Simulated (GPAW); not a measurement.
# Ag (Fm-3m) in GPAW: notebook, part 2 of 2

GPAW 26.7.0. Earlier steps stand in the parts before.

### Step 3. Equation of state, revPBE+D3

run.py

```python
import spglib
from ase import Atoms
from ase.calculators.mixing import SumCalculator
from ase.eos import EquationOfState
from ase.io import Trajectory, read
from ase.units import GPa
from dftd3.ase import DFTD3
from gpaw import GPAW, PW

atoms = read('Ag.cif')
cell, positions, numbers = spglib.find_primitive(
    (atoms.cell[:], atoms.get_scaled_positions(), atoms.numbers), symprec=1e-4)
atoms = Atoms(numbers, cell=cell, scaled_positions=positions, pbc=True)

traj = Trajectory('eos.traj', 'w')
volumes, energies = [], []
for x in [0.94, 0.96, 0.98, 1.0, 1.02, 1.04, 1.06]:
    a = atoms.copy()
    a.set_cell(atoms.cell * x**(1 / 3), scale_atoms=True)
    calc = GPAW(mode=PW(600),
                xc='revPBE',
                kpts={'size': (11, 11, 11), 'gamma': True},
                occupations={'name': 'fermi-dirac', 'width': 0.05},
                nbands=18,
                convergence={'density': 1e-05, 'energy': 1e-05},
                maxiter=150,
                txt=f'eos-{x:.2f}.txt')
    a.calc = SumCalculator([calc, DFTD3(method='revpbe', damping='d3zero')])
    energies.append(a.get_potential_energy())
    volumes.append(a.get_volume())
    p = -a.get_stress()[:3].mean() / GPa
    calc.write(f'eos-{x:.2f}.gpw')
    traj.write(a)
    print(f'{x:.2f} {volumes[-1]:10.4f} A^3 {energies[-1]:14.6f} eV {p:9.3f} GPa', flush=True)

v0, e0, B = EquationOfState(volumes, energies, eos='birchmurnaghan').fit()
print(f'V0 = {v0:.4f} A^3, E0 = {e0:.6f} eV, B0 = {B / GPa:.2f} GPa')
```

Ag.cif

```cif
data_Ag
_cell_length_a 4.08550000
_cell_length_b 4.08550000
_cell_length_c 4.08550000
_cell_angle_alpha 90.00000000
_cell_angle_beta 90.00000000
_cell_angle_gamma 90.00000000
_space_group_name_H-M_alt 'Fm-3m'
_space_group_name_Hall '-F 4 2 3'
_space_group_IT_number 225
loop_
_space_group_symop_operation_xyz
'x,y,z'
'-x,-y,-z'
'-y,x,z'
'y,-x,-z'
'-x,-y,z'
'x,y,-z'
'y,-x,z'
'-y,x,-z'
'x,-y,-z'
'-x,y,z'
'-y,-x,-z'
'y,x,z'
'-x,y,-z'
'x,-y,z'
'y,x,-z'
'-y,-x,z'
'z,x,y'
'-z,-x,-y'
'z,-y,x'
'-z,y,-x'
'z,-x,-y'
'-z,x,y'
'z,y,-x'
'-z,-y,x'
'-z,x,-y'
'z,-x,y'
'-z,-y,-x'
'z,y,x'
'-z,-x,y'
'z,x,-y'
'-z,y,x'
'z,-y,-x'
'y,z,x'
'-y,-z,-x'
'x,z,-y'
'-x,-z,y'
'-y,z,-x'
'y,-z,x'
'-x,z,y'
'x,-z,-y'
'-y,-z,x'
'y,z,-x'
'-x,-z,-y'
'x,z,y'
'y,-z,-x'
'-y,z,x'
'x,-z,y'
'-x,z,-y'
'x,y+1/2,z+1/2'
'-x,-y+1/2,-z+1/2'
'-y,x+1/2,z+1/2'
[... 62 lines left out ...]
'-z+1/2,-x,-y+1/2'
'z+1/2,-y,x+1/2'
'-z+1/2,y,-x+1/2'
'z+1/2,-x,-y+1/2'
'-z+1/2,x,y+1/2'
'z+1/2,y,-x+1/2'
'-z+1/2,-y,x+1/2'
'-z+1/2,x,-y+1/2'
'z+1/2,-x,y+1/2'
'-z+1/2,-y,-x+1/2'
'z+1/2,y,x+1/2'
'-z+1/2,-x,y+1/2'
'z+1/2,x,-y+1/2'
'-z+1/2,y,x+1/2'
'z+1/2,-y,-x+1/2'
'y+1/2,z,x+1/2'
'-y+1/2,-z,-x+1/2'
'x+1/2,z,-y+1/2'
'-x+1/2,-z,y+1/2'
'-y+1/2,z,-x+1/2'
'y+1/2,-z,x+1/2'
'-x+1/2,z,y+1/2'
'x+1/2,-z,-y+1/2'
'-y+1/2,-z,x+1/2'
'y+1/2,z,-x+1/2'
'-x+1/2,-z,-y+1/2'
'x+1/2,z,y+1/2'
'y+1/2,-z,-x+1/2'
'-y+1/2,z,x+1/2'
'x+1/2,-z,y+1/2'
'-x+1/2,z,-y+1/2'
'x+1/2,y+1/2,z'
'-x+1/2,-y+1/2,-z'
'-y+1/2,x+1/2,z'
'y+1/2,-x+1/2,-z'
'-x+1/2,-y+1/2,z'
'x+1/2,y+1/2,-z'
'y+1/2,-x+1/2,z'
'-y+1/2,x+1/2,-z'
'x+1/2,-y+1/2,-z'
'-x+1/2,y+1/2,z'
'-y+1/2,-x+1/2,-z'
'y+1/2,x+1/2,z'
'-x+1/2,y+1/2,-z'
'x+1/2,-y+1/2,z'
'y+1/2,x+1/2,-z'
'-y+1/2,-x+1/2,z'
'z+1/2,x+1/2,y'
'-z+1/2,-x+1/2,-y'
'z+1/2,-y+1/2,x'
'-z+1/2,y+1/2,-x'
'z+1/2,-x+1/2,-y'
'-z+1/2,x+1/2,y'
'z+1/2,y+1/2,-x'
'-z+1/2,-y+1/2,x'
'-z+1/2,x+1/2,-y'
'z+1/2,-x+1/2,y'
'-z+1/2,-y+1/2,-x'
'z+1/2,y+1/2,x'
'-z+1/2,-x+1/2,y'
'z+1/2,x+1/2,-y'
'-z+1/2,y+1/2,x'
'z+1/2,-y+1/2,-x'
'y+1/2,z+1/2,x'
'-y+1/2,-z+1/2,-x'
'x+1/2,z+1/2,-y'
'-x+1/2,-z+1/2,y'
'-y+1/2,z+1/2,-x'
'y+1/2,-z+1/2,x'
'-x+1/2,z+1/2,y'
'x+1/2,-z+1/2,-y'
'-y+1/2,-z+1/2,x'
'y+1/2,z+1/2,-x'
'-x+1/2,-z+1/2,-y'
'x+1/2,z+1/2,y'
'y+1/2,-z+1/2,-x'
'-y+1/2,z+1/2,x'
'x+1/2,-z+1/2,y'
'-x+1/2,z+1/2,-y'
loop_
_atom_site_label
_atom_site_type_symbol
_atom_site_symmetry_multiplicity
_atom_site_Wyckoff_symbol
_atom_site_fract_x
_atom_site_fract_y
_atom_site_fract_z
_atom_site_occupancy
Ag1 Ag 4 a 0.0000000000 0.0000000000 0.0000000000 1
```

Potentials or basis: the program's PAW data sets (release 1.2.1) made for this functional, pw.

Run with:

```sh
$ OMP_NUM_THREADS=1 python run.py
```

The run converged. Its results:

| Item | Value |
| --- | --- |
| Equilibrium volume | 16.98 Å³/atom |
| Bulk modulus | 87 GPa |
| Pressure derivative of the bulk modulus | 7.2 |

Energy against volume, from the lowest point:
```tsv
volume (Å³/atom)	energy (meV/atom)
16.025	17.02
16.366	6.65
16.707	1.20
17.048	0.00
17.389	2.39
17.730	7.82
18.071	15.79
```

### Step 4. Equation of state, r4SCAN

Edit run.py of step 3 so:

```diff
@@ -2,3 +2,2 @@
 from ase import Atoms
-from ase.calculators.mixing import SumCalculator
 from ase.eos import EquationOfState
@@ -6,3 +5,2 @@
 from ase.units import GPa
-from dftd3.ase import DFTD3
 from gpaw import GPAW, PW
@@ -20,3 +18,3 @@
     calc = GPAW(mode=PW(600),
-                xc='revPBE',
+                xc='MGGA_X_R4SCAN+MGGA_C_R2SCAN',
                 kpts={'size': (11, 11, 11), 'gamma': True},
@@ -27,4 +25,4 @@
                 txt=f'eos-{x:.2f}.txt')
-    a.calc = SumCalculator([calc, DFTD3(method='revpbe', damping='d3zero')])
-    energies.append(a.get_potential_energy())
+    a.calc = calc
+    energies.append(a.get_potential_energy(force_consistent=True))
     volumes.append(a.get_volume())
```

Ag.cif is that of step 3.

Potentials or basis: GPAW PAW data sets (gpaw-data 1.2.1), pw.

Run with:

```sh
$ OMP_NUM_THREADS=1 python run.py
```

What it wrote:

```text
__  _  _
 | _ |_)|_||  |
 |__||  | ||/\| - 26.7.0

Input parameters:
  mode=PW(ecut=600.0),
  convergence={'density': 1e-05, 'energy': 1e-05},
  kpts=MonkhorstPack(size=(11, 11, 11), gamma=True),
  maxiter=150,
  nbands=18,
  occupations=Occupations(name='fermi-dirac', width=0.05),
  xc=XC(name='MGGA_X_R4SCAN+MGGA_C_R2SCAN')

Diagonalizing LCAO Hamiltonian
Converting LCAO to pw mode

       Ag

Atoms  # Å, Bohr magnetons
|   | symbol |        x |        y |        z |    initial magnetic moments |
|---|--------|----------|----------|----------|-----------------------------|
| 0 |     Ag | 0.000000 | 0.000000 | 0.000000 | ( 0.0000,  0.0000,  0.0000) |

Unit cell  # Å
| periodic |        x |        y |        z |  lengths |    angles |
|----------|----------|----------|----------|----------|-----------|
|      yes | 0.000000 | 2.001050 | 2.001050 | 2.829911 | 60.000000 |
|      yes | 2.001050 | 0.000000 | 2.001050 | 2.829911 | 60.000000 |
|      yes | 2.001050 | 2.001050 | 0.000000 | 2.829911 | 60.000000 |

Number of symmetries: 48
Symmetry operations  # r_c * U_cc + t_c -> r_c
|    | kind |            matrix            |
|----|------|------------------------------|
|  0 |  σ   |  1, 0, 0,  1, 0,-1,  1,-1, 0 |
|  1 |  C2  |  1, 0, 0,  1,-1, 0,  1, 0,-1 |
|  2 |  E   |  1, 0, 0,  0, 1, 0,  0, 0, 1 |
|  3 |  σ   |  1, 0, 0,  0, 0, 1,  0, 1, 0 |
|  4 |  C4  |  1, 0,-1,  1, 0, 0,  1,-1, 0 |
|  5 |  S6  |  1, 0,-1,  1,-1, 0,  1, 0, 0 |
|  6 |  σ   |  1, 0,-1,  0, 1,-1,  0, 0,-1 |
|  7 |  C3  |  1, 0,-1,  0, 0,-1,  0, 1,-1 |
|  8 |  S6  |  1,-1, 0,  1, 0, 0,  1, 0,-1 |
|  9 |  C4  |  1,-1, 0,  1, 0,-1,  1, 0, 0 |
[... 136 lines left out ...]

xc functional:
  name: MGGA_X_R4SCAN+MGGA_C_R2SCAN with 2 nearest neighbor stencil

convergence criteria:
- Maximum integral of absolute [dens]ity change: 1e-05 electrons / valence electron
- Maximum [total energy] change in last 3 cyles: 1e-05 eV / valence electron
- Maximum integral of absolute [eigenst]ate change: 4e-08 eV^2 / valence electron
maximum number of iterations: 150

SCF iterations
|iter     | |      energy | eigst |  dens |
|---------|-|-------------|-------|-------|
|iter:   1| |  -27.005401 | -0.34 |       |
|iter:   2| |  -22.724324 | -1.79 | -1.28 |
|iter:   3| |  -22.688119 | -3.70 | -1.48 |
|iter:   4| |  -22.655488 | -3.69 | -1.61 |
|iter:   5| |  -22.658551 | -3.77 | -1.92 |
|iter:   6| |  -22.664449 | -3.54 | -2.35 |
|iter:   7| |  -22.663168 | -5.28 | -2.53 |
|iter:   8| |  -22.663079 | -6.36 | -2.99 |
|iter:   9| |  -22.663081c| -7.13 | -3.62 |
|iter:  10| |  -22.663081c| -8.30c| -4.25 |
|iter:  11| |  -22.663081c| -7.59c| -5.28c|

Converged in 11 steps
Energy contributions relative to reference atoms: (reference = -144597.826354)

Energy contributions:
  Kinetic:           5.381256
  Coulomb:          -5.371238
  Zero:              0.130450
  External:          0.000000
  Xc:              -22.802484
  Entropy:          -0.002130
  Spinorbit:         0.000000
  ----------------------------
  Free energy:     -22.664146
  Extrapolated:    -22.663081

dipole moment: (-12.490054, -12.490054, -12.490054)  # |e|*Ang

Fermi level: 9.317
Eigenvalues  # (at kpt = [0.000, 0.000, 0.000])
| band index |      eig [eV] | occ [0-2] |
|------------|---------------|-----------|
|          0 |       -48.240 |     2.000 |
|          1 |       -48.240 |     2.000 |
|          2 |       -48.240 |     2.000 |
|          3 |         0.591 |     2.000 |
|          4 |         3.670 |     2.000 |
|          5 |         3.670 |     2.000 |
[... 10 lines left out ...]
|         16 |        36.411 |     0.000 |
|         17 |        42.212 |     0.000 |

No gap
No difference between direct/indirect transitions

Stress tensor  # eV/Ang^3
|         x |         y |         z |
|-----------|-----------|-----------|
| -0.052278 | -0.000000 | -0.000000 |
| -0.000000 | -0.052278 |  0.000000 |
| -0.000000 |  0.000000 | -0.052278 |

# Writing to eos-0.94.gpw (mode='')
```

What came out:

* Equilibrium volume: 17.10 Å³/atom (rough: see the caveat)
* Bulk modulus: 107 GPa (rough)

Energy against volume, from the lowest point:
```tsv
volume (Å³/atom)	energy (meV/atom)
16.025	26.65
16.366	11.61
16.707	3.15
17.048	0.00
17.389	1.44
17.730	6.84
18.071	15.71
```

Caveat: the PAW data sets were made with another functional, which shifts forces and pressure a little.

### Step 5. Band structure, WC, spin-orbit coupling, no magnetisation

run.py

```python
import numpy as np
from ase.dft.bandgap import bandgap
from ase.io import write
from ase.spacegroup import crystal
from ase.units import GPa
from gpaw import GPAW, PW, setup_paths
from gpaw.spinorbit import soc_eigenstates

setup_paths.insert(0, '.')

# Ag 4a
atoms = crystal(['Ag'],
                basis=[[0.0, 0.0, 0.0]],
                spacegroup=225, setting=1,  # Fm-3m
                cellpar=[4.0855, 4.0855, 4.0855, 90.0, 90.0, 90.0],
                primitive_cell=True)

calc = GPAW(mode=PW(600),
            xc='WC',
            kpts={'size': (11, 11, 11), 'gamma': True},
            occupations={'name': 'fermi-dirac', 'width': 0.05},
            nbands=18,
            convergence={'density': 1e-05, 'energy': 1e-05},
            maxiter=150,
            txt='gpaw.txt')
atoms.calc = calc
energy = atoms.get_potential_energy()
forces = atoms.get_forces()
stress = atoms.get_stress()
calc.write('gs.gpw')
write('result.traj', atoms)
print(f'Energy: {energy:.6f} eV')
print('Forces (eV/A):')
print(forces.round(4))
print('Stress (GPa):', (stress / GPa).round(3))
print('Fermi level:', round(calc.get_fermi_level(), 4), 'eV')
print(f'Gap: {bandgap(calc)[0]:.4f} eV, direct: {bandgap(calc, direct=True)[0]:.4f} eV')

path = atoms.cell.bandpath('GXWKGLUWLK,UX', npoints=100, eps=1e-4)
bs_calc = calc.fixed_density(kpts=path, symmetry='off', nbands=26,
                             convergence={'bands': 'CBM+6.0', 'eigenstates': 1e-6}, txt='bands.txt')
bs = bs_calc.band_structure()
bs.write('bs.json')
print(f'Gap on the path: {bandgap(bs_calc)[0]:.4f} eV')

soc = soc_eigenstates(bs_calc, theta=90, phi=0)
np.savetxt('soc_bands.dat', soc.eigenvalues(), fmt='%.4f')
mesh = soc_eigenstates('gs.gpw', theta=90, phi=0)
np.savetxt('soc_mesh.dat', mesh.eigenvalues(), fmt='%.4f')
print('Fermi level with spin-orbit coupling:', round(mesh.fermi_level, 4), 'eV')
```

Potentials or basis: PAW data sets generated in the run's folder for this functional, pw.

Run with:

```sh
$ gpaw-setup -f WC Ag
$ OMP_NUM_THREADS=1 python run.py
```

gpaw.txt:

```text
__  _  _
 | _ |_)|_||  |
 |__||  | ||/\| - 26.7.0

Input parameters:
  mode=PW(ecut=600.0),
  convergence={'density': 1e-05, 'energy': 1e-05},
  kpts=MonkhorstPack(size=(11, 11, 11), gamma=True),
  maxiter=150,
  nbands=18,
  occupations=Occupations(name='fermi-dirac', width=0.05),
  xc=XC(name='WC')

Diagonalizing LCAO Hamiltonian
Converting LCAO to pw mode

       Ag

Atoms  # Å, Bohr magnetons
|   | symbol |        x |        y |        z |    initial magnetic moments |
|---|--------|----------|----------|----------|-----------------------------|
| 0 |     Ag | 0.000000 | 0.000000 | 0.000000 | ( 0.0000,  0.0000,  0.0000) |

Unit cell  # Å
| periodic |        x |        y |        z |  lengths |    angles |
|----------|----------|----------|----------|----------|-----------|
|      yes | 0.000000 | 2.042750 | 2.042750 | 2.888885 | 60.000000 |
|      yes | 2.042750 | 0.000000 | 2.042750 | 2.888885 | 60.000000 |
|      yes | 2.042750 | 2.042750 | 0.000000 | 2.888885 | 60.000000 |

Number of symmetries: 48
Symmetry operations  # r_c * U_cc + t_c -> r_c
|    | kind |            matrix            |
|----|------|------------------------------|
|  0 |  σ   |  1, 0, 0,  1, 0,-1,  1,-1, 0 |
[... 166 lines left out ...]

Converged in 8 steps
Energy contributions relative to reference atoms: (reference = -144578.729206)

Energy contributions:
  Kinetic:          -3.333670
  Coulomb:           1.868422
  Zero:              0.167976
  External:          0.000000
  Xc:               -2.109295
  Entropy:          -0.002564
  Spinorbit:         0.000000
  ----------------------------
  Free energy:      -3.409130
  Extrapolated:     -3.407848

dipole moment: (-12.808426, -12.808426, -12.808426)  # |e|*Ang

Fermi level: 8.278
Eigenvalues  # (at kpt = [0.000, 0.000, 0.000])
| band index |      eig [eV] | occ [0-2] |
|------------|---------------|-----------|
|          0 |       -47.268 |     2.000 |
|          1 |       -47.268 |     2.000 |
|          2 |       -47.268 |     2.000 |
|          3 |         0.226 |     2.000 |
|          4 |         3.314 |     2.000 |
|          5 |         3.314 |     2.000 |
[... 10 lines left out ...]
|         16 |        33.298 |     0.000 |
|         17 |        38.473 |     0.000 |

No gap
No difference between direct/indirect transitions

Forces  # eV/Ang
|       x |        y |       z |
|---------|----------|---------|
| 0.00000 | -0.00000 | 0.00000 |  # Ag   0

Stress tensor  # eV/Ang^3
|        x |        y |        z |
|----------|----------|----------|
| 0.013986 | 0.000000 | 0.000000 |
| 0.000000 | 0.013986 | 0.000000 |
| 0.000000 | 0.000000 | 0.013986 |

# Writing to gs.gpw (mode='')
```

stdout:

```text
Energy: -3.407848 eV
Forces (eV/A):
[[ 0. -0.  0.]]
Stress (GPa): [2.241 2.241 2.241 0.    0.    0.   ]
Fermi level: 8.2784 eV
Gap: 0.0000 eV, direct: 0.0000 eV
Gap on the path: 0.0000 eV
Fermi level with spin-orbit coupling: 8.2889 eV
```

bands.txt:

```text
Diagonalizing LCAO Hamiltonian
Converting LCAO to pw mode
convergence criteria:
- Maximum integral of absolute [eigenst]ate change: 1e-06 eV^2 / valence electron
maximum number of iterations: 150

SCF iterations
|iter     | |      energy | eigst |  dens |
|---------|-|-------------|-------|-------|
|iter:   1| |             | -0.75 |       |
[... 103 lines left out ...]
         [0.375     , 0.375     , 0.75      ],
         [0.625     , 0.25      , 0.625     ],
         [0.60416667, 0.20833333, 0.60416667],
         [0.58333333, 0.16666667, 0.58333333],
         [0.5625    , 0.125     , 0.5625    ],
         [0.54166667, 0.08333333, 0.54166667],
         [0.52083333, 0.04166667, 0.52083333],
         [0.5       , 0.        , 0.5       ]])),
  maxiter=150,
  nbands=26,
  occupations=Occupations(name='fermi-dirac', width=0.05),
  symmetry=Symmetry(point_group=False, time_reversal=False),
  xc=XC(name='WC')
```

Results:

- Free energy: -3.4091 eV
- Pressure: -2.2 GPa
- Band gap along the path: none (metal or under the smearing width)

Levels at the corners of the path, in eV from the Fermi level:
| point | band 14 | band 15 | band 16 | band 17 | band 18 | band 19 |
| --- | --- | --- | --- | --- | --- | --- |
| Γ | -4.75 | -3.86 | -3.86 | -3.86 | -3.86 | 16.00 |
| X | -3.03 | -2.69 | -2.69 | 1.30 | 1.30 | 6.52 |
| W | -3.88 | -2.88 | -2.88 | 5.55 | 5.55 | 5.88 |
| K | -3.70 | -3.14 | -3.14 | 4.03 | 4.03 | 5.01 |
| Γ | -4.75 | -3.86 | -3.86 | -3.86 | -3.86 | 16.00 |
| L | -3.21 | -2.98 | -2.98 | -0.68 | -0.68 | 3.39 |
| U | -3.70 | -3.14 | -3.14 | 4.03 | 4.03 | 5.01 |
| W | -3.88 | -2.88 | -2.88 | 5.55 | 5.55 | 5.88 |
| L | -3.21 | -2.98 | -2.98 | -0.68 | -0.68 | 3.39 |
| K | -3.70 | -3.14 | -3.14 | 4.03 | 4.03 | 5.01 |
| U | -3.70 | -3.14 | -3.14 | 4.03 | 4.03 | 5.01 |
| X | -3.03 | -2.69 | -2.69 | 1.30 | 1.30 | 6.52 |

Caveat: spin-orbit coupling was added after a scalar SCF, so levels and gaps hold it while energy, forces, pressure and moments don't; this program's spin-orbit splittings come out too wide for heavy elements.

### Step 6. Band structure, vdW-DF, spin-orbit coupling, no magnetisation

Edit run.py of step 5 so:

```diff
@@ -4,7 +4,4 @@
 from ase.spacegroup import crystal
-from ase.units import GPa
-from gpaw import GPAW, PW, setup_paths
+from gpaw import GPAW, PW
 from gpaw.spinorbit import soc_eigenstates
-
-setup_paths.insert(0, '.')
 
@@ -18,3 +15,3 @@
 calc = GPAW(mode=PW(600),
-            xc='WC',
+            xc={'name': 'vdW-DF', 'backend': 'libvdwxc'},
             kpts={'size': (11, 11, 11), 'gamma': True},
@@ -28,3 +25,2 @@
 forces = atoms.get_forces()
-stress = atoms.get_stress()
 calc.write('gs.gpw')
@@ -34,3 +30,2 @@
 print(forces.round(4))
-print('Stress (GPa):', (stress / GPa).round(3))
 print('Fermi level:', round(calc.get_fermi_level(), 4), 'eV')
@@ -38,3 +33,3 @@
 
-path = atoms.cell.bandpath('GXWKGLUWLK,UX', npoints=100, eps=1e-4)
+path = atoms.cell.bandpath('GXWKGLUWLK,UX', npoints=60, eps=1e-4)
 bs_calc = calc.fixed_density(kpts=path, symmetry='off', nbands=26,
```

Potentials or basis: GPAW PAW data sets (gpaw-data 1.2.1), pw.

Run with:

```sh
$ OMP_NUM_THREADS=1 python run.py
```

It converged, with:

```
Free energy             : -55.0607 eV
Band gap along the path : none (metal or under the smearing width)
```

Levels at the corners of the path, in eV from the Fermi level:
```csv
point,band 14,band 15,band 16,band 17,band 18,band 19
Γ,-5.04,-4.18,-4.18,-4.18,-4.18,16.17
X,-3.36,-3.03,-3.03,1.39,1.39,6.43
W,-4.18,-3.22,-3.22,5.55,5.55,5.88
K,-4.02,-3.46,-3.46,4.04,4.04,5.00
Γ,-5.04,-4.18,-4.18,-4.18,-4.18,16.17
L,-3.54,-3.32,-3.32,-0.59,-0.59,3.27
U,-4.02,-3.46,-3.46,4.04,4.04,5.00
W,-4.18,-3.22,-3.22,5.55,5.55,5.88
L,-3.54,-3.32,-3.32,-0.59,-0.59,3.27
K,-4.02,-3.46,-3.46,4.04,4.04,5.00
U,-4.02,-3.46,-3.46,4.04,4.04,5.00
X,-3.36,-3.03,-3.03,1.39,1.39,6.43
```

Caveat: spin-orbit coupling was added after a scalar SCF, so levels and gaps hold it while energy, forces, pressure and moments don't; this program's spin-orbit splittings come out too wide for heavy elements; the PAW data sets were made with another functional, which shifts forces and pressure a little.
